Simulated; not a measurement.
# SiO2: a test of stability by relaxation, part 2 of 3

Aim: for SiO2, break the symmetry and see whether a relaxation comes back.

DFT LDA, scalar-relativistic, plane waves, PAW.

## (5) Relaxing from there

Contents of input.yaml:

```yaml
crystal:
  lattice:
    - [4.8681134451, 0.0, 0.0]
    - [-2.4340567226, 4.215909912, 0.0]
    - [0.0, 0.0, 5.3667873538]
  atoms:
    - { symbol: Si, position: [0.4649604181, -0.0250288329, 0.3296318843] }
    - { symbol: Si, position: [0.0247214012, 0.4643477568, 0.6649128574] }
    - { symbol: Si, position: [0.5111389662, 0.4917631496, -0.0390456391] }
    - { symbol: O, position: [0.436011798, 0.2728801007, 0.2378037151] }
    - { symbol: O, position: [0.7311470982, 0.1700847546, 0.5469219794] }
    - { symbol: O, position: [0.8916275865, 0.6005014442, 0.8972604222] }
    - { symbol: O, position: [0.2569784661, 0.3896439209, 0.7386932834] }
    - { symbol: O, position: [0.122437954, 0.7527724046, 0.4606363776] }
    - { symbol: O, position: [0.5609763116, 0.8830353015, 0.1631851196] }
basis:
  ecutwfc: 420
kpoints:
  mp_grid: { grid: [6, 6, 4] }
hamiltonian:
  xc: lda
scf:
  occupations: { method: gaussian, width: 0.05 }
output:
  forces: true
  stress: true
  eigenvalues: true
relax:
  adjacent_minimum: "off"
  f_tol: 0.01
  max_steps: 80
  cell: { stress_tol: 0.1 }
```

The run is started by

```
> dft run input.yaml --threads 2 --pin off --max-ram 5120MiB --backend cpu --events-out ev --progress --plain --runs-dir out
```

The log of the run:

```text
Warning: RAYON_NUM_THREADS=2 ignored (pool sized by the plan → 2); use --threads N
Engine: dft, x86_64-unknown-linux-gnu
Pseudopotentials: kind: paw
Pseudopotential: Si, paw, valence charge 4, recommended cutoff 420 eV (normal), Si.paw
Pseudopotential: O, paw, valence charge 6, recommended cutoff 420 eV (normal), O.paw
Functional definition: SPW92
  exchange = slater_x
  correlation = pw_c
Crystal: 9 atoms, lattice volume = 110.145 Å³
Basis set: ecut = 420 eV, 2171 PW (Γ)
Bands: 33, of which v1, the nominal top of the filled ones, is band 24 counted from 1 (23 counted from 0)
Symmetry: 1 space group operations
Space group: P1 (ITA 1), of the structure as read, at distance tolerance 4.8e-5 Å
k-points: 76 of 144 (time reversal used)
Non-local potential: Si, projectors of the file, l = 0: 2, l = 1: 2, l = 2: 2
Non-local potential: O, projectors of the file, l = 0: 2, l = 1: 2, l = 2: 1
PAW form: soft (Blöchl's): semilocal exchange-correlation on the pseudo side does not see the compensation charge
PAW frozen core: Si, regenerated for the run's functional, and the local potential with it (the file was generated under x = pbe(κ = 0.804, μ = 0.2195149727645171), c = pbe(β = 0.06672455060314922))
PAW frozen core: O, regenerated for the run's functional, and the local potential with it (the file was generated under x = pbe(κ = 0.804, μ = 0.2195149727645171), c = pbe(β = 0.06672455060314922))
PAW one-centre angular grid: Si, 110 points (default); XC on 64 Gauss nodes
PAW one-centre angular grid: O, 110 points (default); XC on 64 Gauss nodes
Initial density: superposition of atomic densities (neutral atoms: chi_scale 0, normalization atom), corrected by the library's trained network
Initial wavefunctions: pseudopotential atomic-orbital guess
Functional: x = slater, c = lda
SCF iter   1: F=—  HF=-5157.420651 eV  |F-HF|=—  |Δ(HF+E_count)|=         —  Δρ=1.38e-2  dr2=1.80e-1  ethr=1.77e-3  ⟨swp⟩=6.8  Hψ=14035  notcnv=0  defer=90
preconditioner: auto → Resta (q_TF=auto, 2.376 Å⁻¹)  ε∞=3.4  [insulator: Δε(μ)=3.727 eV  Ē_g=15.809 eV  σ=0.050 eV  W_gap=1.00  n_scr=22 (ndim 8)  ℏωp=24.5 eV  f_vac=0.095  D(μ)=0.00/eV (n_scr^D=0)  ε∞_Penn≈3.4]
SCF iter   2: F=—  HF=-5157.372355 eV  |F-HF|=—  |Δ(HF+E_count)|=   4.83e-2  Δρ=4.01e-3  dr2=8.83e-3  ethr=3.76e-4  ⟨swp⟩=2.2  Hψ=4857  notcnv=0  defer=319
SCF iter   3: F=—  HF=-5157.370733 eV  |F-HF|=—  |Δ(HF+E_count)|=   1.62e-3  Δρ=1.89e-3  dr2=2.85e-3  ethr=1.84e-5  ⟨swp⟩=2.3  Hψ=3664  notcnv=0  defer=319
SCF iter   4: F=—  HF=-5157.370185 eV  |F-HF|=—  |Δ(HF+E_count)|=   5.48e-4  Δρ=5.91e-4  dr2=3.19e-4  ethr=5.94e-6  ⟨swp⟩=2.8  Hψ=4039  notcnv=0  defer=319
SCF iter   5: F=—  HF=-5157.370127 eV  |F-HF|=—  |Δ(HF+E_count)|=   5.71e-5  Δρ=1.79e-4  dr2=3.93e-5  ethr=6.64e-7  ⟨swp⟩=2.0  Hψ=3814  notcnv=0  defer=319
SCF iter   6: F=—  HF=-5157.370131 eV  |F-HF|=—  |Δ(HF+E_count)|=   3.67e-6  Δρ=4.30e-5  dr2=2.53e-6  ethr=8.18e-8  ⟨swp⟩=2.8  Hψ=4019  notcnv=0  defer=319
SCF iter   7: F=—  HF=-5157.370132 eV  |F-HF|=—  |Δ(HF+E_count)|=   8.88e-7  Δρ=2.58e-5  dr2=5.48e-7  ethr=5.27e-9  ⟨swp⟩=2.0  Hψ=4013  notcnv=0  defer=319
SCF iter   8: F=-5157.370132 eV  HF=-5157.370132 eV  |F-HF|=8.31e-9  |Δ(HF+E_count)|=   9.69e-8  Δρ=4.18e-6  dr2=1.82e-8  ethr=2.08e-10  ⟨swp⟩=10.8  Hψ=14150  notcnv=0
SCF 1 converged in 8 iterations: F = -5157.370132 eV  dr2 = 1.82e-8
relax step   1: F+E_penalty+E_count = -5157.37013196 eV  Δ(F+E_penalty+E_count) = +0.000e0 eV  max|allowed force component| = 3.848e1 eV/Å  Δτ_max = 0.0000 Å  P = +29.385 GPa  Ω = 110.145 Å³  (8 SCF iters, dr2 threshold 1.00e-7 eV, accepted)
Crystal: 9 atoms, lattice volume = 108.789 Å³
Basis set: ecut = 420 eV, 2107 PW (Γ)
Initial density: handed on by an earlier stage of this run
Initial wavefunctions: those handed on with the density
iter 1 solved again at ethr=2.55e-3 eV; its pass at ethr=3.10e-3 eV (dr2=1.22e0 eV) is discarded
SCF iter   1: F=—  HF=-5165.733552 eV  |F-HF|=—  |Δ(HF+E_count)|=         —  Δρ=3.74e-2  dr2=1.24e0  ethr=2.55e-3  ⟨swp⟩=1.5  Hψ=14031  notcnv=0
preconditioner: auto → Resta (q_TF=auto, 2.380 Å⁻¹)  ε∞=3.3  [insulator: Δε(μ)=4.735 eV  Ē_g=16.251 eV  σ=0.050 eV  W_gap=1.00  n_scr=22 (ndim 8)  ℏωp=24.7 eV  f_vac=0.078  D(μ)=0.00/eV (n_scr^D=0)  ε∞_Penn≈3.3]
SCF iter   2: F=—  HF=-5165.335008 eV  |F-HF|=—  |Δ(HF+E_count)|=   3.99e-1  Δρ=1.66e-2  dr2=2.12e-1  ethr=2.55e-3  ⟨swp⟩=3.9  Hψ=4994  notcnv=0
SCF iter   3: F=—  HF=-5165.261234 eV  |F-HF|=—  |Δ(HF+E_count)|=   7.38e-2  Δρ=4.79e-3  dr2=1.83e-2  ethr=4.41e-4  ⟨swp⟩=3.2  Hψ=5636  notcnv=0  defer=5
SCF iter   4: F=—  HF=-5165.256638 eV  |F-HF|=—  |Δ(HF+E_count)|=   4.60e-3  Δρ=1.20e-3  dr2=1.35e-3  ethr=3.82e-5  ⟨swp⟩=2.7  Hψ=5050  notcnv=0  defer=207
SCF iter   5: F=—  HF=-5165.256268 eV  |F-HF|=—  |Δ(HF+E_count)|=   3.70e-4  Δρ=2.26e-4  dr2=6.72e-5  ethr=2.81e-6  ⟨swp⟩=2.6  Hψ=4222  notcnv=0  defer=207
SCF iter   6: F=—  HF=-5165.256267 eV  |F-HF|=—  |Δ(HF+E_count)|=   7.49e-7  Δρ=2.13e-4  dr2=3.43e-5  ethr=1.40e-7  ⟨swp⟩=2.0  Hψ=4019  notcnv=0  defer=207
SCF iter   7: F=-5165.256258 eV  HF=-5165.256258 eV  |F-HF|=1.24e-8  |Δ(HF+E_count)|=   9.36e-6  Δρ=2.56e-5  dr2=6.51e-7  ethr=1.87e-9  ⟨swp⟩=10.5  Hψ=15937  notcnv=0
SCF 2 converged in 7 iterations: F = -5165.256258 eV  dr2 = 6.51e-7
relax step   2: F+E_penalty+E_count = -5165.25625792 eV  Δ(F+E_penalty+E_count) = -7.886e0 eV  max|allowed force component| = 1.260e1 eV/Å  Δτ_max = 0.1980 Å  P = +8.105 GPa  Ω = 108.789 Å³  energy of the carried Pulay correction = +7.262e-3 eV  (7 SCF iters, dr2 threshold 9.00e-7 eV, accepted)
Crystal: 9 atoms, lattice volume = 108.926 Å³
Basis set: ecut = 420 eV, 2115 PW (Γ)
iter 1 solved again at ethr=2.47e-3 eV; its pass at ethr=3.10e-3 eV (dr2=1.18e0 eV) is discarded
SCF iter   1: F=—  HF=-5168.598193 eV  |F-HF|=—  |Δ(HF+E_count)|=         —  Δρ=3.39e-2  dr2=1.19e0  ethr=2.47e-3  ⟨swp⟩=1.4  Hψ=15409  notcnv=0
preconditioner: auto → Resta (q_TF=auto, 2.380 Å⁻¹)  ε∞=3.1  [insulator: Δε(μ)=5.799 eV  Ē_g=16.828 eV  σ=0.050 eV  W_gap=1.00  n_scr=22 (ndim 8)  ℏωp=24.6 eV  f_vac=0.085  D(μ)=0.00/eV (n_scr^D=0)  ε∞_Penn≈3.1]
SCF iter   2: F=—  HF=-5168.201587 eV  |F-HF|=—  |Δ(HF+E_count)|=   3.97e-1  Δρ=1.50e-2  dr2=2.29e-1  ethr=2.47e-3  ⟨swp⟩=3.6  Hψ=4993  notcnv=0
SCF iter   3: F=—  HF=-5168.118016 eV  |F-HF|=—  |Δ(HF+E_count)|=   8.36e-2  Δρ=5.72e-3  dr2=2.57e-2  ethr=4.77e-4  ⟨swp⟩=3.3  Hψ=5276  notcnv=0  defer=29
SCF iter   4: F=—  HF=-5168.111364 eV  |F-HF|=—  |Δ(HF+E_count)|=   6.65e-3  Δρ=1.45e-3  dr2=2.66e-3  ethr=5.36e-5  ⟨swp⟩=2.3  Hψ=4764  notcnv=0  defer=155
SCF iter   5: F=—  HF=-5168.110826 eV  |F-HF|=—  |Δ(HF+E_count)|=   5.38e-4  Δρ=4.26e-4  dr2=1.72e-4  ethr=5.55e-6  ⟨swp⟩=2.4  Hψ=4015  notcnv=0  defer=155
SCF iter   6: F=—  HF=-5168.110807 eV  |F-HF|=—  |Δ(HF+E_count)|=   1.87e-5  Δρ=1.66e-4  dr2=2.39e-5  ethr=3.58e-7  ⟨swp⟩=2.0  Hψ=3984  notcnv=0  defer=155
SCF iter   7: F=-5168.110806 eV  HF=-5168.110806 eV  |F-HF|=1.93e-7  |Δ(HF+E_count)|=   1.15e-6  Δρ=2.53e-5  dr2=6.88e-7  ethr=1.87e-9  ⟨swp⟩=10.1  Hψ=14479  notcnv=0
SCF 3 converged in 7 iterations: F = -5168.110806 eV  dr2 = 6.88e-7
relax step   3: F+E_penalty+E_count = -5168.11080605 eV  Δ(F+E_penalty+E_count) = -2.855e0 eV  max|allowed force component| = 1.054e0 eV/Å  Δτ_max = 0.2000 Å  P = +1.542 GPa  Ω = 108.926 Å³  energy of the carried Pulay correction = +6.524e-3 eV  (7 SCF iters, dr2 threshold 9.00e-7 eV, accepted)
Crystal: 9 atoms, lattice volume = 109.232 Å³
Basis set: ecut = 420 eV, 2127 PW (Γ)
iter 1 solved again at ethr=1.50e-4 eV; its pass at ethr=3.10e-3 eV (dr2=7.22e-2 eV) is discarded
SCF iter   1: F=—  HF=-5168.192397 eV  |F-HF|=—  |Δ(HF+E_count)|=         —  Δρ=9.80e-3  dr2=7.40e-2  ethr=1.50e-4  ⟨swp⟩=1.8  Hψ=13595  notcnv=0
preconditioner: auto → Resta (q_TF=auto, 2.379 Å⁻¹)  ε∞=3.2  [insulator: Δε(μ)=5.843 eV  Ē_g=16.771 eV  σ=0.050 eV  W_gap=1.00  n_scr=22 (ndim 8)  ℏωp=24.6 eV  f_vac=0.080  D(μ)=0.00/eV (n_scr^D=0)  ε∞_Penn≈3.2]
SCF iter   2: F=—  HF=-5168.169169 eV  |F-HF|=—  |Δ(HF+E_count)|=   2.32e-2  Δρ=4.95e-3  dr2=1.92e-2  ethr=1.50e-4  ⟨swp⟩=3.0  Hψ=4192  notcnv=0
SCF iter   3: F=—  HF=-5168.162214 eV  |F-HF|=—  |Δ(HF+E_count)|=   6.96e-3  Δρ=1.18e-3  dr2=9.91e-4  ethr=4.00e-5  ⟨swp⟩=2.2  Hψ=3920  notcnv=0
SCF iter   4: F=—  HF=-5168.162002 eV  |F-HF|=—  |Δ(HF+E_count)|=   2.11e-4  Δρ=3.65e-4  dr2=1.16e-4  ethr=2.06e-6  ⟨swp⟩=2.0  Hψ=4174  notcnv=0
SCF iter   5: F=—  HF=-5168.161987 eV  |F-HF|=—  |Δ(HF+E_count)|=   1.57e-5  Δρ=8.58e-5  dr2=8.31e-6  ethr=2.42e-7  ⟨swp⟩=2.5  Hψ=3857  notcnv=0
SCF iter   6: F=—  HF=-5168.161988 eV  |F-HF|=—  |Δ(HF+E_count)|=   1.11e-6  Δρ=4.45e-5  dr2=1.60e-6  ethr=1.87e-9  ⟨swp⟩=8.8  Hψ=13283  notcnv=0
SCF iter   7: F=-5168.161987 eV  HF=-5168.161987 eV  |F-HF|=1.24e-8  |Δ(HF+E_count)|=   3.74e-7  Δρ=5.97e-6  dr2=3.21e-8  ethr=1.87e-9  ⟨swp⟩=5.6  Hψ=10069  notcnv=0
SCF 4 converged in 7 iterations: F = -5168.161987 eV  dr2 = 3.21e-8
relax step   4: F+E_penalty+E_count = -5168.16198744 eV  Δ(F+E_penalty+E_count) = -5.118e-2 eV  max|allowed force component| = 1.712e-2 eV/Å  Δτ_max = 0.0803 Å  P = +0.245 GPa  Ω = 109.232 Å³  energy of the carried Pulay correction = +4.880e-3 eV  (7 SCF iters, dr2 threshold 9.00e-7 eV, accepted)
Crystal: 9 atoms, lattice volume = 110.019 Å³
Basis set: ecut = 420 eV, 2147 PW (Γ)
iter 1 solved again at ethr=2.05e-5 eV; its pass at ethr=3.10e-3 eV (dr2=9.85e-3 eV) is discarded
SCF iter   1: F=—  HF=-5168.161740 eV  |F-HF|=—  |Δ(HF+E_count)|=         —  Δρ=3.75e-3  dr2=9.95e-3  ethr=2.05e-5  ⟨swp⟩=2.2  Hψ=14741  notcnv=0
preconditioner: auto → Resta (q_TF=auto, 2.376 Å⁻¹)  ε∞=3.1  [insulator: Δε(μ)=5.820 eV  Ē_g=16.750 eV  σ=0.050 eV  W_gap=1.00  n_scr=22 (ndim 8)  ℏωp=24.5 eV  f_vac=0.083  D(μ)=0.00/eV (n_scr^D=0)  ε∞_Penn≈3.1]
SCF iter   2: F=—  HF=-5168.159079 eV  |F-HF|=—  |Δ(HF+E_count)|=   2.66e-3  Δρ=1.98e-3  dr2=2.55e-3  ethr=2.05e-5  ⟨swp⟩=2.0  Hψ=3867  notcnv=0
SCF iter   3: F=—  HF=-5168.158390 eV  |F-HF|=—  |Δ(HF+E_count)|=   6.88e-4  Δρ=6.72e-4  dr2=3.67e-4  ethr=5.32e-6  ⟨swp⟩=2.6  Hψ=3974  notcnv=0
SCF iter   4: F=—  HF=-5168.158299 eV  |F-HF|=—  |Δ(HF+E_count)|=   9.09e-5  Δρ=1.34e-4  dr2=1.24e-5  ethr=7.64e-7  ⟨swp⟩=2.0  Hψ=3935  notcnv=0
SCF iter   5: F=—  HF=-5168.158301 eV  |F-HF|=—  |Δ(HF+E_count)|=   1.29e-6  Δρ=4.93e-5  dr2=2.06e-6  ethr=2.58e-8  ⟨swp⟩=2.0  Hψ=3831  notcnv=0
SCF iter   6: F=-5168.158300 eV  HF=-5168.158300 eV  |F-HF|=2.44e-8  |Δ(HF+E_count)|=   2.62e-7  Δρ=1.41e-5  dr2=1.71e-7  ethr=1.87e-9  ⟨swp⟩=7.9  Hψ=11989  notcnv=0
SCF 5 converged in 6 iterations: F = -5168.158300 eV  dr2 = 1.71e-7
relax step   5: F+E_penalty+E_count = -5168.15830039 eV  Δ(F+E_penalty+E_count) = +3.687e-3 eV  max|allowed force component| = 4.618e-2 eV/Å  Δτ_max = 0.0307 Å  P = -0.064 GPa  Ω = 110.019 Å³  energy of the carried Pulay correction = +6.727e-4 eV  (6 SCF iters, dr2 threshold 9.00e-7 eV, accepted)
Crystal: 9 atoms, lattice volume = 109.956 Å³
Basis set: ecut = 420 eV, 2135 PW (Γ)
iter 1 solved again at ethr=8.73e-6 eV; its pass at ethr=3.10e-3 eV (dr2=4.19e-3 eV) is discarded
SCF iter   1: F=—  HF=-5168.163082 eV  |F-HF|=—  |Δ(HF+E_count)|=         —  Δρ=2.36e-3  dr2=4.42e-3  ethr=8.73e-6  ⟨swp⟩=2.6  Hψ=13607  notcnv=0
preconditioner: auto → Resta (q_TF=auto, 2.376 Å⁻¹)  ε∞=3.1  [insulator: Δε(μ)=5.829 eV  Ē_g=16.761 eV  σ=0.050 eV  W_gap=1.00  n_scr=22 (ndim 8)  ℏωp=24.5 eV  f_vac=0.082  D(μ)=0.00/eV (n_scr^D=0)  ε∞_Penn≈3.1]
SCF iter   2: F=—  HF=-5168.161751 eV  |F-HF|=—  |Δ(HF+E_count)|=   1.33e-3  Δρ=1.20e-3  dr2=1.09e-3  ethr=8.73e-6  ⟨swp⟩=2.0  Hψ=3821  notcnv=0
SCF iter   3: F=—  HF=-5168.161392 eV  |F-HF|=—  |Δ(HF+E_count)|=   3.59e-4  Δρ=4.74e-4  dr2=1.86e-4  ethr=2.28e-6  ⟨swp⟩=2.1  Hψ=3867  notcnv=0
SCF iter   4: F=—  HF=-5168.161345 eV  |F-HF|=—  |Δ(HF+E_count)|=   4.70e-5  Δρ=9.03e-5  dr2=5.84e-6  ethr=3.87e-7  ⟨swp⟩=2.0  Hψ=3790  notcnv=0
SCF iter   5: F=-5168.161345 eV  HF=-5168.161345 eV  |F-HF|=3.87e-8  |Δ(HF+E_count)|=   2.19e-7  Δρ=2.02e-5  dr2=3.80e-7  ethr=1.87e-9  ⟨swp⟩=8.7  Hψ=12862  notcnv=0
SCF 6 converged in 5 iterations: F = -5168.161345 eV  dr2 = 3.80e-7
relax step   6: F+E_penalty+E_count = -5168.16134512 eV  Δ(F+E_penalty+E_count) = -3.045e-3 eV  max|allowed force component| = 4.003e-3 eV/Å  Δτ_max = 0.0237 Å  P = +0.001 GPa  Ω = 109.956 Å³  energy of the carried Pulay correction = +1.010e-3 eV  (5 SCF iters, dr2 threshold 9.00e-7 eV, accepted)
Initial wavefunctions: pseudopotential atomic-orbital guess (no wavefunctions were taken with the density)
iter 1 solved again at ethr=2.17e-7 eV; its pass at ethr=3.10e-3 eV (dr2=1.04e-4 eV) is discarded
SCF iter   1: F=—  HF=-5168.160813 eV  |F-HF|=—  |Δ(HF+E_count)|=         —  Δρ=2.52e-5  dr2=4.54e-7  ethr=2.17e-7  ⟨swp⟩=3.2  Hψ=20703  notcnv=0
preconditioner: auto → Resta (q_TF=auto, 2.376 Å⁻¹)  ε∞=3.1  [insulator: Δε(μ)=5.828 eV  Ē_g=16.760 eV  σ=0.050 eV  W_gap=1.00  n_scr=22 (ndim 8)  ℏωp=24.5 eV  f_vac=0.082  D(μ)=0.00/eV (n_scr^D=0)  ε∞_Penn≈3.1]
SCF iter   2: F=—  HF=-5168.160812 eV  |F-HF|=—  |Δ(HF+E_count)|=   5.74e-7  Δρ=1.08e-5  dr2=1.26e-7  ethr=9.46e-10  ⟨swp⟩=2.0  Hψ=3871  notcnv=0
SCF iter   3: F=—  HF=-5168.160812 eV  |F-HF|=—  |Δ(HF+E_count)|=   2.55e-8  Δρ=5.56e-6  dr2=4.25e-8  ethr=2.62e-10  ⟨swp⟩=1.0  Hψ=2508  notcnv=0
SCF iter   4: F=—  HF=-5168.160812 eV  |F-HF|=—  |Δ(HF+E_count)|=   1.25e-8  Δρ=1.09e-6  dr2=8.14e-10  ethr=8.86e-11  ⟨swp⟩=2.0  Hψ=3867  notcnv=0
SCF iter   5: F=—  HF=-5168.160812 eV  |F-HF|=—  |Δ(HF+E_count)|=  1.76e-10  Δρ=7.53e-7  dr2=4.37e-10  ethr=1.00e-12  ⟨swp⟩=6.8  Hψ=10867  notcnv=0
SCF iter   6: F=-5168.160812 eV  HF=-5168.160812 eV  |F-HF|=9.09e-13  |Δ(HF+E_count)|=  1.04e-10  Δρ=1.04e-7  dr2=1.10e-11  ethr=1.00e-12  ⟨swp⟩=4.4  Hψ=7873  notcnv=0
SCF 7 converged in 6 iterations: F = -5168.160812 eV  dr2 = 1.10e-11
relax step   7: F+E_penalty+E_count = -5168.16081223 eV  Δ(F+E_penalty+E_count) = +5.329e-4 eV  max|allowed force component| = 4.086e-3 eV/Å  Δτ_max = 0.0000 Å  P = -0.003 GPa  Ω = 109.956 Å³  stress off target by 4.49e-2 GPa  SCF on the basis re-selected at this cell (its energy is not comparable with the rows above)  (6 SCF iters)
basis re-selected at this cell: Δ(F+E_penalty+E_count) = +5.329e-4 eV, ΔP = -0.004 GPa vs the last step (what re-selecting the basis moved, of the pressure what is left beyond the Pulay correction that the steps carried, after the strain that the cell walked since its last selection, with what the two solves' SCF thresholds leave and, on support functions, any second-order correction that the steps lacked; it is no measure of the basis error at this ecutwfc). This SCF's stress stands 4.49e-2 GPa from its target on what of the cell is left free (relax.cell.stress_tol is 1.00e-1 GPa) and its largest allowed force component is 4.09e-3 eV/Å (relax.f_tol is 1.00e-2 eV/Å): within both
SCF converged after 6 iterations
Free energy (F): -5168.160812 eV
Harris-Foulkes:  -5168.160812 eV  (|F-HF|=9.09e-13)
Internal energy: -5168.160812 eV  (E = F + TS)
E sigma→0 (E₀):  -5168.160812 eV
Fermi energy:    5.386865 eV
--- Per-component energies (eV) ---
  E_band       = -205.610706
  E_kinetic    = 1202.382841
  E_local      = -2880.342910  (includes V_loc(G=0)·N_el)
  E_nonlocal   = 376.822774
  E_hartree    = 1019.811226
  E_xc         = -602.920315
  E_vxc        = -705.624982  (∫ρ·V_xc dr)
  E_paw        = -2349.116016  (= ΣΔE_a)
  E_vpaw       = -238.486747  (= ΣTr[D̂ρ^β])
  E_aug_tail   = 0.015932  (compensation charges beyond the density's cutoff)
  E_ewald      = -1935.648866
  E_core_change = 0.834521  (= ΣΔE_core)
  E_smearing   = -0.000000  (= −TS)
  E_closure    = -0.000000  (closes the sum)
  Σ components = -5168.160812   (vs F -5168.160812, Δ=0.00e0)
--- Forces (eV/Å), atoms counted from 1 ---
  atom   1  Si     0.00257219    -0.00195775    -0.00089246
  atom   2  Si     0.00232253    -0.00025643     0.00157407
  atom   3  Si    -0.00133618     0.00005690    -0.00199950
  atom   4  O     -0.00013570     0.00213792    -0.00005240
  atom   5  O      0.00121879     0.00029564    -0.00335475
  atom   6  O     -0.00171346    -0.00015477    -0.00085566
  atom   7  O     -0.00026133    -0.00150786     0.00069046
  atom   8  O     -0.00044804     0.00060096     0.00408642
  atom   9  O     -0.00221970     0.00078471     0.00080380
  max |Σ_I F_I| component: 9.24e-7 eV/Å
--- Stress (GPa, compression-positive) ---
       -0.016601      -0.023827       0.007770
       -0.023827       0.027832       0.025513
        0.007770       0.025513      -0.020609
  P = ⅓ Tr σ = -0.0031 GPa (-0.031 kbar)
--- Band table (eV; the first three rows and the last of 76) ---
  k-point 0: bands = ["-16.7537", "-15.1390", "-15.1381", "-14.4338", "-14.4302", "-14.4297", "-5.7078", "-5.7024", "-2.9960", "-2.9089", "-2.7543", "-2.7513", "-0.5678", "-0.5632", "-0.2386", "0.0006", "1.0181", "1.0188", "1.0781", "1.4185", "1.4204", "1.6197", "2.1774", "2.1834", "8.3008", "11.5305", "11.5348", "12.1860", "12.1955", "13.3510", "13.9933", "14.5826", "14.6623"]
  k-point 1: bands = ["-16.6241", "-15.7236", "-14.6657", "-14.4428", "-14.4364", "-14.4104", "-6.4901", "-4.6890", "-3.2154", "-3.0296", "-2.9758", "-2.3863", "-0.6485", "-0.3042", "-0.1664", "0.2087", "0.7352", "0.8653", "1.0016", "1.0056", "1.3295", "1.7954", "2.2767", "2.3583", "8.9153", "11.3759", "11.5056", "11.5830", "12.6093", "13.0222", "13.6512", "14.2361", "14.4189"]
  k-point 2: bands = ["-16.2586", "-16.2572", "-14.4798", "-14.4437", "-14.4412", "-14.4007", "-6.7869", "-3.7710", "-3.7700", "-3.1150", "-3.1083", "-2.1828", "-0.3026", "-0.2990", "-0.2379", "0.4200", "0.4234", "0.6898", "0.6945", "1.0076", "1.1888", "2.1726", "2.1816", "2.4011", "10.2805", "10.2841", "11.2770", "11.9534", "11.9649", "13.0021", "13.9058", "13.9428", "13.9458"]
  k-point 75: bands = ["-16.1434", "-15.6830", "-15.2316", "-14.5692", "-14.4833", "-14.4483", "-5.7011", "-4.7352", "-3.8780", "-2.8438", "-2.5415", "-2.4527", "-0.8131", "-0.8003", "-0.0041", "0.3273", "0.4144", "0.8907", "1.1928", "1.3557", "1.5632", "1.5644", "1.8782", "2.3064", "11.2991", "11.7520", "11.8960", "12.0721", "12.4531", "12.6987", "12.9585", "13.3694", "13.7322"]
--- Relaxed structure (6 steps of the walk, 6 accepted, 1 SCFs on fresh bases) ---
  F+E_penalty+E_count = -5168.16081223 eV   max|allowed force component| = 4.086e-3 eV/Å   (the final SCF, on the basis selected at the relaxed cell)
  cell:  # Å, volume = 109.9558 Å³
    - [4.865373906614577, -0.0014255821651277542, -0.0019820576460747165]
    - [-2.4339215437274544, 4.212962659887445, 0.0001280972333827237]
    - [-0.002185093266502107, -0.0010984984118091084, 5.365226704471813]
  atoms:
    - { symbol: Si, position: [0.46443985022531464, -0.00033713526751851707, 0.33334695319232743] }
    - { symbol: Si, position: [-0.00011338822832967788, 0.46489781817305753, 0.6666684272209837] }
    - { symbol: Si, position: [0.5357030256327044, 0.5354547420519872, -1.556870967707989e-5] }
    - { symbol: O, position: [0.4110983455830845, 0.2757089314287915, 0.22071273540426778] }
    - { symbol: O, position: [0.722888623900353, 0.13469684760958495, 0.5553194813987345] }
    - { symbol: O, position: [0.8656451228820013, 0.5895562627144408, 0.8879379251893903] }
    - { symbol: O, position: [0.2765668285602637, 0.4118108571471691, 0.7785190344150102] }
    - { symbol: O, position: [0.13425995319916545, 0.7231800938415619, 0.44481811425349865] }
    - { symbol: O, position: [0.5895116381454425, 0.8650315823009261, 0.11269289753546496] }
```

Wall time 34 s (2 threads of AMD EPYC 9R45 (Zen 5), shared host); peak memory 0.55 GiB.

Step by step:

| step | E - E(step 1) (eV/cell) | largest force component (eV/Å) | pressure (GPa) | volume (Å³) |
| --- | --- | --- | --- | --- |
| 1 | 0.0000 | 38.4750 | 29.39 | 110.15 |
| 2 | -7.8861 | 12.5972 | 8.10 | 108.79 |
| 3 | -10.7407 | 1.0538 | 1.54 | 108.93 |
| 4 | -10.7919 | 0.0171 | 0.25 | 109.23 |
| 5 | -10.7882 | 0.0462 | -0.06 | 110.02 |
| 6 | -10.7912 | 0.0040 | 0.00 | 109.96 |
| 7 | -10.7907 | 0.0041 | 0.00 | 109.96 |

Step 1 is the start. Step 7 repeats the geometry before it on a plane-wave basis chosen anew for that cell, so its energy need not be comparable with the rows above. The walk judges its steps with a correction for the finite basis (Pulay term) that this column leaves out, so accepted steps can climb here and lower ones be refused.

|  | before | after | change |
| --- | --- | --- | --- |
| a (Å) | 4.868 | 4.865 | -0.1 % |
| b (Å) | 4.868 | 4.865 | -0.1 % |
| c (Å) | 5.367 | 5.365 | 0.0 % |
| β (°) | 90.00 | 90.05 | +0.1 % |
| γ (°) | 120.00 | 120.03 | 0.0 % |
| volume (Å³/atom) | 12.24 | 12.22 | -0.2 % |
| shortest distance (Å) | 1.194 | 1.608 | +34.6 % |
| space group (0.01 Å) | P1 | C2 | changed |

[end of part 2 of 3]
